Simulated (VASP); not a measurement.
# CdO (P6_3mc) in VASP: further runs

The runs below take CdO through relaxation of cell and atoms, with RPBE, revPBE, BLYP.

All numbers are computed with VASP 6.6.1; they aren't measurements. Logs are shortened: lines on timing, memory, paths and dates and some standing lists are left out, and cuts for length are marked.

## (1) Starting point

Symmetry: P6_3mc, No. 186, hexagonal system. Conventional cell: a = 3.644 Å, b = 3.644 Å, c = 5.728 Å, α = 90.00°, β = 90.00°, γ = 120.00°. Cd (site symmetry 3m) has 4 O at 2.20 to 2.22 Å as nearest neighbours. O (site symmetry 3m) is surrounded by 4 Cd at 2.20 to 2.22 Å.

Measurements of this composition are mostly on another form, of space group No. 225.

## (2) Relaxation of cell and atoms, RPBE

The input, INCAR:

```
PREC = Accurate
ENCUT = 600
EDIFF = 1E-6
ISMEAR = -1
SIGMA = 0.05
LREAL = F
LASPH = T
NELM = 80
ALGO = Normal
ISIF = 3
LWAVE = F
LCHARG = F
GGA = RP
IBRION = 2
NSW = 60
EDIFFG = -0.02
```

The input, KPOINTS:

```
Automatic mesh
0
Gamma
  8 8 5
```

The input, POSCAR:

```
CdO
1.0
    3.6438946123      0.0000000000      0.0000000000
   -1.8219473062      3.1557053030      0.0000000000
    0.0000000000      0.0000000000      5.7284941100
Cd O
2 2
Direct
    0.3333333333      0.6666666667      0.9986615200
    0.6666666667      0.3333333333      0.4986615200
    0.3333333333      0.6666666667      0.3862384800
    0.6666666667      0.3333333333      0.8862384800
```

Potentials or basis: VASP PAW PBE potentials, release 64 (Cd, O).

On the command line:

```
> cat potpaw_PBE.64/Cd/POTCAR potpaw_PBE.64/O/POTCAR > POTCAR
> mpirun -np 1 vasp_std > vasp.out
```

OUTCAR:

```text
PREC = Accurate
   ENCUT = 600
   EDIFF = 1E-6
   ISMEAR = -1
   LREAL = F
   LASPH = T
   NELM = 80
   ISIF = 3
   GGA = RP
   IBRION = 2
   NSW = 60
   EDIFFG = -0.02

 ion  position               nearest neighbor table
   1  0.333  0.667  0.999-   4 2.20   4 2.20   4 2.20   3 2.22   2 3.55   2 3.55   2 3.55   2 3.55
                             2 3.55   2 3.55
   2  0.667  0.333  0.499-   3 2.20   3 2.20   3 2.20   4 2.22   1 3.55   1 3.55   1 3.55   1 3.55
                             1 3.55   1 3.55
   3  0.333  0.667  0.386-   2 2.20   2 2.20   2 2.20   1 2.22
   4  0.667  0.333  0.886-   1 2.20   1 2.20   1 2.20   2 2.22

  LATTYP: Found a hexagonal cell.
 ALAT       =     3.6438946123
 C/A-ratio  =     1.5720800735

  Lattice vectors:

 A1 = (   3.6438946123,   0.0000000000,   0.0000000000)
 A2 = (  -1.8219473062,   3.1557053030,   0.0000000000)
 A3 = (   0.0000000000,   0.0000000000,   5.7284941100)

Analysis of symmetry for initial positions (statically):
=====================================================================
 Subroutine PRICEL returns:
 Original cell was already a primitive cell.

 Routine SETGRP: Setting up the symmetry group for a
 hexagonal supercell.

 Subroutine GETGRP returns: Found 12 space group operations
 (whereof  6 operations were pure point group operations)
 out of a pool of 24 trial point group operations.

The static configuration has the point symmetry C_3v.
 The point group associated with its full space group is C_6v.

Analysis of symmetry for dynamics (positions and initial velocities):
=====================================================================
 Subroutine PRICEL returns:
 Original cell was already a primitive cell.

 Routine SETGRP: Setting up the symmetry group for a
 hexagonal supercell.

 Subroutine GETGRP returns: Found 12 space group operations
 (whereof  6 operations were pure point group operations)
 out of a pool of 24 trial point group operations.

The dynamic configuration has the point symmetry C_3v.
 The point group associated with its full space group is C_6v.

 Subroutine INISYM returns: Found 12 space group operations
 (whereof  6 operations are pure point group operations),
 and found     1 'primitive' translations

----------------------------------------------------------------------------------------

                                     Primitive cell

  volume of cell :      65.8723

  direct lattice vectors                    reciprocal lattice vectors
     3.643894612  0.000000000  0.000000000     0.274431647  0.158443185  0.000000000
    -1.821947306  3.155705303  0.000000000     0.000000000  0.316886371  0.000000000
     0.000000000  0.000000000  5.728494110     0.000000000  0.000000000  0.174565947

  length of vectors
     3.643894612  3.643894612  5.728494110     0.316886371  0.316886371  0.174565947

  position of ions in fractional coordinates (direct lattice)
     0.333333333  0.666666667  0.998661520
     0.666666667  0.333333333  0.498661520
     0.333333333  0.666666667  0.386238480
     0.666666667  0.333333333  0.886238480

  ion indices of the primitive-cell ions
   primitive index   ion index
                 1           1
                 2           2
                 3           3
                 4           4

----------------------------------------------------------------------------------------

 KPOINTS: Automatic mesh

Automatic generation of k-mesh.
 Grid dimensions read from file:
 generate k-points for:    8    8    5

 Generating k-lattice:

  Cartesian coordinates                     Fractional coordinates (reciprocal lattice)
     0.034303956  0.019805398  0.000000000     0.125000000  0.000000000  0.000000000
     0.000000000  0.039610796  0.000000000     0.000000000  0.125000000  0.000000000
     0.000000000  0.000000000  0.034913189     0.000000000  0.000000000  0.200000000

  Length of vectors
     0.039610796  0.039610796  0.034913189

  Shift w.r.t. Gamma in fractional coordinates (k-lattice)
     0.000000000  0.000000000  0.000000000

[... 43 lines left out ...]
   NELECT =      36.0000    total number of electrons
   NUPDOWN=      -1.0000    fix difference up-down
   EMIN   =  10.00;   EMAX   =-10.00  energy-range for DOS
   EFERMI =   0.00;   METHOD = LEGACY
   ISMEAR =    -1;   SIGMA  =   0.05  broadening in eV -4-tet -1-fermi 0-gaus
   EFERMI_NEDOS =   21; number of points for ismear=-14 and -15
   IALGO  =     38    algorithm
   IMIX   =      4    mixing-type and parameters
     AMIX     =   0.40;   BMIX     =  1.00
     AMIX_MAG =   1.60;   BMIX_MAG =  1.00
  volume/ion in A,a.u.               =      16.47       111.13
  Fermi-wavevector in a.u.,A,eV,Ry     =   1.338468  2.529338 24.374802  1.791497
  Thomas-Fermi vector in A             =   2.466936
   LORBIT       =      0    0 simple, 1 ext, 2 COOP (PROOUT), +10 PAW based schemes
   GGA     = RP    functional components
   LHFCALC =     F    Hartree Fock is set to
   AEXX    =    0.0000 exact exchange contribution
   IVDW    =     0    specifies the selected vdW correction
   LEPSILON=     F    determine dielectric tensor
   LRPA    =     F    only Hartree local field effects (RPA)
 conjugate gradient relaxation of ions
 non-spin polarized calculation
  energy-cutoff  :      600.00
  volume of cell :       65.87
 maximum number of plane-waves:      2243
 NGX is ok and might be reduce to    30
   NGX = 15   NGY = 15   NGZ = 23

--------------------------------------- Ionic step        1  -------------------------------------------

 number of electron      36.0000005 magnetization

 Free energy of the ion-electron system (eV)
  ---------------------------------------------------
  ext. energy  EPLUGINS =         0.00000000
  ---------------------------------------------------
  free energy    TOTEN  =       -13.93759298 eV

  energy without entropy =      -13.93634480  energy(sigma->0) =      -13.93696889

------------------------ aborting loop because EDIFF is reached ----------------------------------------

  FORCE on cell =-STRESS in cart. coord.  units (eV):
  Direction    XX          YY          ZZ          XY          YZ          ZX
  --------------------------------------------------------------------------------------
  -------------------------------------------------------------------------------------
  Total        2.9470025      2.9470025      2.8414014     -0.0000000      0.0000000      0.0000000
  in kB       71.6784120     71.6784120     69.1099302     -0.0000000      0.0000000      0.0000000
  external PRESSURE =      70.8222514 kB  Pullay stress =       0.0000000 kB
[... 23 lines left out ...]
  energy  without entropy=      -13.9363447991  energy(sigma->0) =      -13.93696889

--------------------------------------- Ionic step        2  -------------------------------------------

 number of electron      36.0000000 magnetization

 E-fermi :  -0.1139     XC(G=0):  -9.2889

 val. band max:       -0.2132116816   @ k =   0.0000   0.0000   0.0000
 cond. band min:       0.6158170895   @ k =   0.0000   0.0000   0.2000
 fundamental gap:      0.8290287711
 Fermi energy:        -0.1138817337

 k-point     1 :       0.0000    0.0000    0.0000
  band No.  band energies     occupation
      1     -16.5397      2.00000
      2     -16.3254      2.00000
      3      -6.9452      2.00000
      4      -6.9452      2.00000
      5      -6.8872      2.00000
      6      -6.8266      2.00000
[... 702 lines left out ...]
  energy  without entropy=      -14.0387055248  energy(sigma->0) =      -14.03938364

--------------------------------------- Ionic step        5  -------------------------------------------

 number of electron      35.9999993 magnetization

 Free energy of the ion-electron system (eV)
  ---------------------------------------------------
  ext. energy  EPLUGINS =         0.00000000
  ---------------------------------------------------
  free energy    TOTEN  =       -14.04023049 eV

  energy without entropy =      -14.03887948  energy(sigma->0) =      -14.03955498

 E-fermi :   0.0869     XC(G=0):  -9.4483

 val. band max:       -0.0061879305   @ k =   0.0000   0.0000   0.0000
 cond. band min:       0.8304294876   @ k =   0.0000   0.0000   0.2000
 fundamental gap:      0.8366174181
 Fermi energy:         0.0868579518

 k-point     1 :       0.0000    0.0000    0.0000
  band No.  band energies     occupation
      1     -16.4946      2.00000
      2     -16.2639      2.00000
      3      -6.8066      2.00000
      4      -6.8066      2.00000
      5      -6.7415      2.00000
      6      -6.6774      2.00000
[... 622 lines left out ...]
  FREE ENERGIE OF THE ION-ELECTRON SYSTEM (eV)
  ---------------------------------------------------
  free  energy   TOTEN  =       -14.0402304860 eV

  energy  without entropy=      -14.0388794786  energy(sigma->0) =      -14.03955498

 reached required accuracy - stopping structural energy minimisation
```

Wall time 2.5 min (1 thread of Intel Xeon Platinum 8488C (Sapphire Rapids), shared host); peak memory 0.23 GiB.

Results:

```
Free energy                            : -14.0402 eV
Relaxed volume                         : 17.71 Å³/atom
Relaxed cell                           : a = 3.732 Å, b = 3.732 Å, c = 5.872 Å, α = 90.00°, β = 90.00°, γ = 120.00°
Space group after relaxing (to 0.05 Å) : P6_3mc (No. 186)
Energy gained by relaxing              : 25.7 meV/atom
Ionic steps                            : 5
Pressure after relaxing                : 0.0 GPa
Largest force after relaxing           : 0.017 eV/Å
Band gap on the k mesh                 : none (metal or under the smearing width)
```

Forces on the atoms (eV/Å):
```
Cd   0.000  0.000  0.017
Cd   0.000  0.000  0.017
O    0.000  0.000 -0.017
O    0.000  0.000 -0.017
```

Stress tensor (GPa, compression positive):
```
-0.02  0.00  0.00
 0.00 -0.02  0.00
 0.00  0.00  0.15
```

The path:
| step | energy change (eV) | largest force (eV/Å) | pressure (GPa) | volume (Å³) |
| --- | --- | --- | --- | --- |
| 1 | 0.0000 | 0.0166 | 7.08 | 65.87 |
| 2 | -0.0860 | 0.0208 | -2.30 | 73.06 |
| 3 | -0.1025 | 0.0099 | 0.01 | 70.84 |
| 4 | -0.1025 | 0.0104 | -0.10 | 70.94 |
| 5 | -0.1026 | 0.0169 | 0.03 | 70.83 |

Final structure:
```cif
data_structure
_symmetry_space_group_name_H-M 'P 1'
_symmetry_Int_Tables_number 1
_cell_length_a 3.7321
_cell_length_b 3.7321
_cell_length_c 5.8717
_cell_angle_alpha 90.000
_cell_angle_beta 90.000
_cell_angle_gamma 120.000
_cell_volume 70.83
loop_
_atom_site_label
_atom_site_type_symbol
_atom_site_fract_x
_atom_site_fract_y
_atom_site_fract_z
_atom_site_occupancy
Cd1 Cd 0.33333 0.66667 0.99864 1
Cd2 Cd 0.66667 0.33333 0.49864 1
O1 O 0.33333 0.66667 0.38626 1
O2 O 0.66667 0.33333 0.88626 1
```

Levels at points of the mesh, in eV from the Fermi level:
```csv
k point,band 15,band 16,band 17,band 18,band 19,band 20,band 21,band 22
"(0.00, 0.00, 0.00)",-0.65,-0.20,-0.12,-0.09,-0.09,3.84,6.55,11.32
"(0.50, 0.00, 0.00)",-2.07,-1.66,-0.93,-0.73,4.13,5.68,6.66,7.02
```

Caveat: the PAW data sets were made with another functional, which shifts forces and pressure a little.

## (3) Relaxation of cell and atoms, revPBE

The input, INCAR:

```
ALGO     = Fast           # electronic algorithm
EDIFF    = 1E-6           # SCF threshold, eV
EDIFFG   = -0.01          # ionic threshold
ENCUT    = 600            # plane-wave cutoff, eV
GGA      = RE             # functional
IBRION   = 2              # ionic algorithm
ISIF     = 3              # what is computed and relaxed
ISMEAR   = -1             # smearing method
LASPH    = T              # aspherical terms in the spheres
LCHARG   = F              # write CHGCAR
LREAL    = F              # projectors in reciprocal space
LWAVE    = F              # write WAVECAR
NELM     = 80             # most SCF steps
NSW      = 60             # ionic steps
PREC     = Accurate       # precision mode
SIGMA    = 0.05           # smearing width, eV
```

The input, KPOINTS:

```
k-points
0
Gamma
  8 8 5
```

POSCAR is that of step 2.

Potentials or basis: VASP PAW PBE potentials, release 64 (Cd, O).

On the command line:

```
> cat potpaw_PBE.64/Cd/POTCAR potpaw_PBE.64/O/POTCAR > POTCAR
> mpirun -np 1 vasp_std > vasp.out
```

Wall time 3.8 min (1 thread of Intel Xeon Platinum 8488C (Sapphire Rapids), shared host); peak memory 0.23 GiB.

Results (log left out):

- Free energy: -14.1941 eV
- Relaxed volume: 17.56 Å³/atom
- Relaxed cell: a = 3.715 Å, b = 3.715 Å, c = 5.877 Å, α = 90.00°, β = 90.00°, γ = 120.00°
- Space group after relaxing (to 0.05 Å): P6_3mc (No. 186)
- Energy gained by relaxing: 19.3 meV/atom
- Ionic steps: 10
- Pressure after relaxing: -0.1 GPa
- Largest force after relaxing: 0.006 eV/Å
- Band gap on the k mesh: none (metal or under the smearing width)

Forces on the atoms (eV/Å):
```
Cd   0.000  0.000  0.006
Cd   0.000  0.000  0.006
O    0.000  0.000 -0.006
O    0.000  0.000 -0.006
```

Step by step:
```
step  energy change (eV)  largest force (eV/Å)  pressure (GPa)  volume (Å³)
   1              0.0000                0.0148            6.14        65.87
   2             -0.0632                0.0180           -2.15        72.08
   3             -0.0767                0.0081            0.02        70.12
   4             -0.0767                0.0085           -0.10        70.21
   5             -0.0768                0.0136            0.02        70.11
   6             -0.0768                0.0189            0.13        70.02
   7             -0.0769                0.0203            0.14        70.04
   8             -0.0771                0.0249            0.09        70.09
   9             -0.0772                0.0103           -0.03        70.20
  10             -0.0772                0.0061           -0.06        70.23
```

Final structure:
```yaml
crystal:
  lattice:
    - [3.71471, 0.00000, 0.00000]
    - [-1.85736, 3.21704, 0.00000]
    - [0.00000, 0.00000, 5.87689]
  atoms:
    - { symbol: Cd, position: [0.33333, 0.66667, 0.99964] }
    - { symbol: Cd, position: [0.66667, 0.33333, 0.49964] }
    - { symbol: O, position: [0.33333, 0.66667, 0.38526] }
    - { symbol: O, position: [0.66667, 0.33333, 0.88526] }
```

Levels at points of the mesh, in eV from the Fermi level:
| k point | band 14 | band 15 | band 16 | band 17 | band 18 | band 19 | band 20 | band 21 | band 22 |
| --- | --- | --- | --- | --- | --- | --- | --- | --- | --- |
| (0.00, 0.00, 0.00) | -0.66 | -0.66 | -0.21 | -0.13 | -0.09 | -0.09 | 3.86 | 6.51 | 11.38 |
| (0.50, 0.00, 0.00) | -2.89 | -2.11 | -1.68 | -0.95 | -0.73 | 4.14 | 5.65 | 6.71 | 6.96 |

Caveat: the PAW data sets were made with another functional, which shifts forces and pressure a little.

## (4) Relaxation of cell and atoms, BLYP

The input, INCAR:

```
SYSTEM = CdO
AGGAC    = 1.0          
AGGAX    = 1.0          
ALDAC    = 0.0          
ALDAX    = 1.0          
ALGO     = Fast           ! electronic algorithm
EDIFF    = 1E-7           ! SCF threshold, eV
EDIFFG   = -0.01          ! ionic threshold
ENCUT    = 600            ! plane-wave cutoff, eV
GGA      = B5             ! functional
IBRION   = 2              ! ionic algorithm
ISIF     = 3              ! what is computed and relaxed
ISMEAR   = -1             ! smearing method
LASPH    = .True.         ! aspherical terms in the spheres
LCHARG   = .False.        ! write CHGCAR
LREAL    = .False.        ! projectors in reciprocal space
LWAVE    = .False.        ! write WAVECAR
NELM     = 60             ! most SCF steps
NSW      = 60             ! ionic steps
PREC     = Accurate       ! precision mode
SIGMA    = 0.05           ! smearing width, eV
```

The input, KPOINTS:

```
k-points
0
Gamma
  8 8 5
  0 0 0
```

POSCAR is that of step 3.

On the command line:

```
> cat potpaw_PBE.64/Cd/POTCAR potpaw_PBE.64/O/POTCAR > POTCAR
> mpirun -np 1 vasp_std > vasp.out
```

Wall time 9.3 min (1 thread of Intel Xeon Platinum 8488C (Sapphire Rapids), shared host); peak memory 0.22 GiB.

It converged, with:

```yaml
Free_energy: -14.1699 eV
Relaxed_volume: 17.73 Å³/atom
Relaxed_cell: a = 3.718 Å, b = 3.718 Å, c = 5.927 Å, α = 90.00°, β = 90.00°, γ = 120.00°
Space_group_after_relaxing_to_0.05_Å: P6_3mc (No. 186)
Energy_gained_by_relaxing: 27.4 meV/atom
Ionic_steps: 13
Pressure_after_relaxing: 0.0 GPa
Band_gap_on_the_k_mesh: none (metal or under the smearing width)
```

The path:
```csv
step,energy change (eV),largest force (eV/Å),pressure (GPa),volume (Å³)
1,0.0000,0.0095,7.38,65.87
2,-0.0867,0.0336,-2.68,73.37
3,-0.1081,0.0209,-0.01,70.89
4,-0.1080,0.0203,0.12,70.79
5,-0.1084,0.0276,0.12,70.80
6,-0.1088,0.0501,0.11,70.84
7,-0.1091,0.0413,0.05,70.90
8,-0.1095,0.0243,-0.08,71.03
9,-0.1093,0.0110,-0.39,71.28
10,-0.1096,0.0111,-0.21,71.13
11,-0.1097,0.0012,-0.07,71.01
12,-0.1097,0.0067,-0.01,70.96
13,-0.1098,0.0006,0.03,70.94
```

Final structure:
```
Cd O
1.0
     3.71759    0.00000    0.00000
    -1.85879    3.21952    0.00000
     0.00000    0.00000    5.92694
Cd O
2 2
Direct
  0.33333 0.66667 0.00101
  0.66667 0.33333 0.50101
  0.33333 0.66667 0.38389
  0.66667 0.33333 0.88389
```

Levels at points of the mesh, in eV from the Fermi level:
```csv
k point,band 16,band 17,band 18,band 19,band 20,band 21
"(0.00, 0.00, 0.00)",-0.23,-0.14,-0.09,-0.09,3.75,6.43
"(0.50, 0.00, 0.00)",-1.64,-0.95,-0.70,4.04,5.62,6.56
```

Caveat: the PAW data sets were made with another functional, which shifts forces and pressure a little.

## (5) For comparison

An earlier run on the cell as given: functional PBE; potentials or basis VASP PAW PBE potentials, release 64 (Cd, O); cutoff 520 eV; k mesh 8 × 8 × 5; occupations fermi-dirac, width 0.05 eV; no spin polarisation.

* Pressure: 3.8 GPa
* Largest force: 0.010 eV/Å
* Band gap on the k mesh: none (metal or under the smearing width)

## (6) The runs side by side

| task | level | cell | cutoff (eV) | gap on the mesh (eV) | pressure (GPa) | relaxed volume (Å³/atom) | largest force (eV/Å) |
| --- | --- | --- | --- | --- | --- | --- | --- |
| relaxation of cell and atoms | RPBE | relaxed | 600 | none | 0.0 | 17.71 | 0.02 |
| relaxation of cell and atoms | revPBE | relaxed | 600 | none | -0.1 | 17.56 | 0.01 |
| relaxation of cell and atoms | BLYP | relaxed | 600 | none | 0.0 | 17.73 | - |
| single point | PBE | as given | 520 | none | 3.8 | - | 0.01 |

Alike in all rows: potentials or basis VASP PAW PBE potentials, release 64 (Cd, O); no spin polarisation; k mesh 8 × 8 × 5; smearing fermi-dirac 0.05 eV.

Caveats: the PAW data sets were made with another functional, which shifts forces and pressure a little (some runs).

Absolute energies hang on the potentials; compare differences alone.
